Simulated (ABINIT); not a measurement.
# SiC (Moissanite 3C) (F-43m) in ABINIT: settings compared

The runs below take SiC (Moissanite 3C) through single point, with PBEsol, LDA.

Everything below comes from runs of ABINIT 10.8.3 (patched build). Logs are shortened: lines on timing, memory, paths and dates and some standing lists are left out, and cuts for length are marked. The log counts tension as positive stress, the text compression.

**Measured values to compare with.**

“Insight into the structural, elastic and electronic properties of a new orthorhombic 6O-SiC polytype”, 2020, pmc:7200658 quotes, for a bulk crystal of SiC: band gap 2.4 eV (indirect).

The results are compared with them further down.

## 1. Starting point

It takes space group F-43m (No. 216, cubic). Conventional cell: a = 4.358 Å, b = 4.358 Å, c = 4.358 Å, α = 90.00°, β = 90.00°, γ = 90.00°. Si (site symmetry -43m) has 4 C at 1.89 Å as nearest neighbours. Around C (site symmetry -43m) lie 4 Si at 1.89 Å.

## 2. Single point, PBEsol

Contents of run.abi:

```
pp_dirpath "./"
pseudos "Si.upf, C.upf"

acell 3*1.0 Angstrom
rprim
     0.0000000000     2.1790000000     2.1790000000
     2.1790000000     0.0000000000     2.1790000000
     2.1790000000     2.1790000000     0.0000000000
ntypat 2
znucl 14 6
natom 2
typat 1 2
xred
     0.0000000000     0.0000000000     0.0000000000
     0.7500000000     0.7500000000     0.7500000000

ecut 37.0

kptopt 1
ngkpt 8 8 8
nshiftk 1
shiftk 0.0 0.0 0.0

ixc -116133

nband 8
occopt 3
tsmear 0.00183747

nstep 100
tolvrs 1.0e-10

iomode 3
prtwf 0
prtden 0
prteig 0
prtebands 0
enunit 1
```

Potentials or basis: PseudoDojo NC SR PBEsol v0.4.1 standard.

The run is started by

```console
$ abinit run.abi > log 2>&1
```

run.abo:

```text
.Version 10.8.3 of ABINIT
 Symmetries : space group F-4 3 m (#216); Bravais cF (face-center cubic)
================================================================================
 Values of the parameters that define the memory need of the present run
     intxc =       0    ionmov =       0      iscf =       7    lmnmax =       6
     lnmax =       6     mgfft =      32  mpssoang =       3    mqgrid =    3001
     natom =       2  nloc_mem =       1    nspden =       1   nspinor =       1
    nsppol =       1      nsym =      24    n1xccc =    2501    ntypat =       2
    occopt =       3   xclevel =       2
       mpw =        1514          nfft =       32768          nkpt =          29
================================================================================
================================================================================

--------------------------------------------------------------------------------
------------- Echo of variables that govern the present computation ------------
--------------------------------------------------------------------------------
 -outvars: echo values of preprocessed input variables --------
            acell      1.8897261259E+00  1.8897261259E+00  1.8897261259E+00 Bohr
              amu      2.80855000E+01  1.20110000E+01
             ecut      3.70000000E+01 Hartree
           enunit           1
              ixc     -116133
         kptrlatt        8    0    0      0    8    0      0    0    8
          kptrlen      4.65866071E+01
            natom           2
            nband           8
            ngfft          32      32      32
             nkpt          29
            nstep         100
             nsym          24
           ntypat           2
           occopt           3
           prtden           0
        prtebands           0
           prteig           0
            prtwf           0
            rprim      0.0000000000E+00  2.1790000000E+00  2.1790000000E+00
                       2.1790000000E+00  0.0000000000E+00  2.1790000000E+00
                       2.1790000000E+00  2.1790000000E+00  0.0000000000E+00
          spgroup         216
           tolvrs      1.00000000E-10
           tsmear      1.83747000E-03 Hartree
            typat      1  2
           xangst      0.0000000000E+00  0.0000000000E+00  0.0000000000E+00
                       3.2685000000E+00  3.2685000000E+00  3.2685000000E+00
            xcart      0.0000000000E+00  0.0000000000E+00  0.0000000000E+00
                       6.1765698425E+00  6.1765698425E+00  6.1765698425E+00
             xred      0.0000000000E+00  0.0000000000E+00  0.0000000000E+00
                       7.5000000000E-01  7.5000000000E-01  7.5000000000E-01
            znucl       14.00000    6.00000

================================================================================

 chkinp: Checking input parameters for consistency.

[... 84 lines left out ...]
force_length_stats: {min:   8.47187258E-31, max:   8.47187258E-31, mean:   8.47187258E-31, }
...

 Integrated electronic density in atomic spheres:
 ------------------------------------------------
 Atom  Sphere_radius  Integrated_density
    1        2.00000          1.92896634
    2        2.00000          4.21137165
================================================================================

 ----iterations are completed or convergence reached----

 Mean square residual over all n,k,spin=   29.003E-08; max=  42.113E-06
 reduced coordinates (array xred) for    2 atoms
       0.000000000000      0.000000000000      0.000000000000
       0.750000000000      0.750000000000      0.750000000000
 rms dE/dt=  2.9750E-30; max dE/dt=  4.2073E-30; dE/dt below (all hartree)
    1      -0.000000000000     -0.000000000000      0.000000000000
    2       0.000000000000      0.000000000000      0.000000000000

 cartesian coordinates (angstrom) at end:
    1      0.00000000000000     0.00000000000000     0.00000000000000
    2      3.26850000000000     3.26850000000000     3.26850000000000

 cartesian forces (hartree/bohr) at end:
    1     -0.00000000000000    -0.00000000000000     0.00000000000000
    2      0.00000000000000     0.00000000000000    -0.00000000000000
 frms,max,avg= 4.8912379E-31 7.6630971E-31   0.000E+00  0.000E+00  0.000E+00 h/b

 cartesian forces (eV/Angstrom) at end:
    1     -0.00000000000000    -0.00000000000000     0.00000000000000
    2      0.00000000000000     0.00000000000000    -0.00000000000000
 frms,max,avg= 2.5151757E-29 3.9405230E-29   0.000E+00  0.000E+00  0.000E+00 e/A
 length scales=  1.889726125908  1.889726125908  1.889726125908 bohr
              =  1.000000000000  1.000000000000  1.000000000000 angstroms
 Fermi (or HOMO) energy (eV) =   7.68560   Average Vxc (eV)= -11.43207
 Eigenvalues (   eV  ) for nkpt=  29  k points:
 kpt#   1, nband=  8, wtk=  0.00195, kpt=  0.0000  0.0000  0.0000 (reduced coord)
  -8.37500    7.06034    7.06034    7.06034   13.23330   14.29553   14.29553   14.29553
 prteigrs : prtvol=0 or 1, do not print more k-points.

--- !EnergyTerms
iteration_state     : {dtset: 1, }
comment             : Components of total free energy in Hartree
kinetic             :  5.86836504239658E+00
hartree             :  1.14619057962081E+00
xc                  : -3.75332141058706E+00
Ewald energy        : -1.04656108775139E+01
psp_core            :  6.99748146261517E-01
local_psp           : -4.05130551315818E+00
non_local_psp       :  3.00007344202095E-01
internal            : -1.02559266887781E+01
'-kT*entropy'       : -2.77595327018464E-09
total_energy        : -1.02559266915541E+01
total_energy_eV     : -2.79077982514344E+02
band_energy         :  3.35456591605983E-01
...

 Cartesian components of stress tensor (hartree/bohr^3)
  sigma(1 1)=  1.28969854E-05  sigma(3 2)=  0.00000000E+00
  sigma(2 2)=  1.28969854E-05  sigma(3 1)=  0.00000000E+00
  sigma(3 3)=  1.28969854E-05  sigma(2 1)=  0.00000000E+00

-Cartesian components of stress tensor (GPa)         [Pressure= -3.7944E-01 GPa]
- sigma(1 1)=  3.79442410E-01  sigma(3 2)=  0.00000000E+00
- sigma(2 2)=  3.79442410E-01  sigma(3 1)=  0.00000000E+00
- sigma(3 3)=  3.79442410E-01  sigma(2 1)=  0.00000000E+00

== END DATASET(S) ==============================================================
================================================================================

 -outvars: echo values of variables after computation  --------
            acell      1.8897261259E+00  1.8897261259E+00  1.8897261259E+00 Bohr
           etotal     -1.0255926692E+01
            fcart     -2.5543656927E-31 -2.5543656927E-31  7.6630970781E-31
                       2.5543656927E-31  2.5543656927E-31 -7.6630970781E-31
            rprim      0.0000000000E+00  2.1790000000E+00  2.1790000000E+00
                       2.1790000000E+00  0.0000000000E+00  2.1790000000E+00
                       2.1790000000E+00  2.1790000000E+00  0.0000000000E+00
           strten      1.2896985393E-05  1.2896985393E-05  1.2896985393E-05
                       0.0000000000E+00  0.0000000000E+00  0.0000000000E+00
           xangst      0.0000000000E+00  0.0000000000E+00  0.0000000000E+00
                       3.2685000000E+00  3.2685000000E+00  3.2685000000E+00
             xred      0.0000000000E+00  0.0000000000E+00  0.0000000000E+00
                       7.5000000000E-01  7.5000000000E-01  7.5000000000E-01
 Calculation completed.
```

It took 8.1 s on 1 thread of Intel Xeon Platinum 8375C at 2.90GHz (Ice Lake), shared host; peak memory 0.06 GiB.

What came out:

```
Free energy                                           : -279.0780 eV
Pressure                                              : -0.4 GPa
Band gap on the k mesh                                : 1.24 eV, indirect (least direct gap 4.46 eV)
Valence electrons inside the program's atomic spheres : Si 1.93; C 4.21
```

Levels at points of the mesh, in eV from the valence-band top:
| k point | band 1 | band 2 | band 3 | band 4 | band 5 | band 6 | band 7 | band 8 |
| --- | --- | --- | --- | --- | --- | --- | --- | --- |
| (0.00, 0.00, 0.00) | -15.44 | 0.00 | 0.00 | 0.00 | 6.17 | 7.24 | 7.24 | 7.24 |
| (0.50, 0.00, 0.00) | -11.83 | -8.61 | -1.06 | -1.06 | 5.36 | 7.14 | 7.14 | 9.92 |
| (0.50, 0.50, 0.00) | -10.37 | -7.85 | -3.22 | -3.22 | 1.24 | 4.20 | 13.92 | 13.92 |

## 3. Single point, LDA

Contents of run.abi:

```
# Pseudopotentials
pp_dirpath "./"
pseudos "Si.upf, C.upf"

# Structure
acell 5.8233258895 5.8233258895 5.8233258895
rprim
     0.0000000000     0.7071067812     0.7071067812
     0.7071067812     0.0000000000     0.7071067812
     0.7071067812     0.7071067812     0.0000000000
ntypat 2
znucl 14 6
natom 2
typat 1 2
xred
     0.0000000000     0.0000000000     0.0000000000
     0.7500000000     0.7500000000     0.7500000000

# Plane-wave basis
ecut 37.0

# k points
kptopt 1
ngkpt 8 8 8
nshiftk 1
shiftk 0.0 0.0 0.0

# Exchange and correlation
ixc 7

# Bands and occupations
nband 8
occopt 3
tsmear 0.05 eV

# SCF cycle
nstep 100
tolvrs 1.0e-10

# Output
iomode 3
prtwf 0
prtden 0
prteig 0
prtebands 0
enunit 2
```

Potentials or basis: PseudoDojo NC SR LDA v0.4.1 standard.

The run is started by

```console
$ abinit run.abi > log 2>&1
```

run.abo:

```text
.Version 10.8.3 of ABINIT
 Symmetries : space group F-4 3 m (#216); Bravais cF (face-center cubic)
================================================================================
 Values of the parameters that define the memory need of the present run
     intxc =       0    ionmov =       0      iscf =       7    lmnmax =       6
     lnmax =       6     mgfft =      32  mpssoang =       3    mqgrid =    3001
     natom =       2  nloc_mem =       1    nspden =       1   nspinor =       1
    nsppol =       1      nsym =      24    n1xccc =    2501    ntypat =       2
    occopt =       3   xclevel =       1
       mpw =        1514          nfft =       32768          nkpt =          29
================================================================================
================================================================================

--------------------------------------------------------------------------------
------------- Echo of variables that govern the present computation ------------
--------------------------------------------------------------------------------
 -outvars: echo values of preprocessed input variables --------
            acell      5.8233258895E+00  5.8233258895E+00  5.8233258895E+00 Bohr
              amu      2.80855000E+01  1.20110000E+01
             ecut      3.70000000E+01 Hartree
           enunit           2
              ixc           7
         kptrlatt        8    0    0      0    8    0      0    0    8
          kptrlen      4.65866071E+01
            natom           2
            nband           8
            ngfft          32      32      32
[... 168 lines left out ...]
kinetic             :  5.91848935007563E+00
hartree             :  1.15542772939414E+00
xc                  : -3.77802530689041E+00
Ewald energy        : -1.04656108845035E+01
psp_core            :  6.31415799874049E-01
local_psp           : -4.07529833348406E+00
non_local_psp       :  2.97225136504725E-01
internal            : -1.03163765090295E+01
'-kT*entropy'       : -1.21772307327766E-09
total_energy        : -1.03163765102472E+01
total_energy_eV     : -2.80722905879302E+02
band_energy         :  3.63837593396073E-01
...

 Cartesian components of stress tensor (hartree/bohr^3)
  sigma(1 1)=  1.77005112E-04  sigma(3 2)=  0.00000000E+00
  sigma(2 2)=  1.77005112E-04  sigma(3 1)=  0.00000000E+00
  sigma(3 3)=  1.77005112E-04  sigma(2 1)=  0.00000000E+00

-Cartesian components of stress tensor (GPa)         [Pressure= -5.2077E+00 GPa]
- sigma(1 1)=  5.20767018E+00  sigma(3 2)=  0.00000000E+00
- sigma(2 2)=  5.20767018E+00  sigma(3 1)=  0.00000000E+00
- sigma(3 3)=  5.20767018E+00  sigma(2 1)=  0.00000000E+00

== END DATASET(S) ==============================================================
================================================================================

 -outvars: echo values of variables after computation  --------
            acell      5.8233258895E+00  5.8233258895E+00  5.8233258895E+00 Bohr
           etotal     -1.0316376510E+01
            fcart     -0.0000000000E+00 -0.0000000000E+00 -0.0000000000E+00
                      -0.0000000000E+00 -0.0000000000E+00 -0.0000000000E+00
            rprim      0.0000000000E+00  7.0710678120E-01  7.0710678120E-01
                       7.0710678120E-01  0.0000000000E+00  7.0710678120E-01
                       7.0710678120E-01  7.0710678120E-01  0.0000000000E+00
           strten      1.7700511156E-04  1.7700511156E-04  1.7700511156E-04
                       0.0000000000E+00  0.0000000000E+00  0.0000000000E+00
           xangst      0.0000000000E+00  0.0000000000E+00  0.0000000000E+00
                       3.2684999978E+00  3.2684999978E+00  3.2684999978E+00
             xred      0.0000000000E+00  0.0000000000E+00  0.0000000000E+00
                       7.5000000000E-01  7.5000000000E-01  7.5000000000E-01
 Calculation completed.
```

It took 26 s on 1 thread of Intel Xeon at 2.50GHz (Skylake/Cascade Lake), shared host; peak memory 0.06 GiB.

Results:

```
Free energy                                           : -280.7229 eV
Pressure                                              : -5.2 GPa
Band gap on the k mesh                                : 1.33 eV, indirect (least direct gap 4.53 eV)
Valence electrons inside the program's atomic spheres : Si 1.95; C 4.21
```

Levels at points of the mesh, in eV from the valence-band top:
```csv
k point,band 1,band 2,band 3,band 4,band 5,band 6,band 7,band 8
"(0.00, 0.00, 0.00)",-15.33,0.00,0.00,0.00,6.29,7.20,7.20,7.20
"(0.50, 0.00, 0.00)",-11.71,-8.56,-1.06,-1.06,5.39,7.15,7.15,9.93
"(0.50, 0.50, 0.00)",-10.22,-7.83,-3.20,-3.20,1.33,4.20,13.82,13.82
```

## 4. Against experiment

Step 2. Measured gap of SiC: 2.4 eV (indirect; quoted in “Insight into the structural, elastic and electronic properties of a new orthorhombic 6O-SiC polytype”, 2020, pmc:7200658). This calculation gives 1.24 eV (-1.16 eV). The value is that of PBEsol on a finite k mesh, which can miss the band edges, without temperature or zero-point motion. Semilocal functionals fall short of measured gaps as a rule.

Step 3. Against the measured gap of SiC, 2.4 eV (indirect; quoted in “Insight into the structural, elastic and electronic properties of a new orthorhombic 6O-SiC polytype”, 2020, pmc:7200658), the calculated 1.33 eV is off by -1.07 eV. The value is that of LDA on a finite k mesh, which can miss the band edges, without temperature or zero-point motion. Semilocal functionals fall short of measured gaps as a rule.
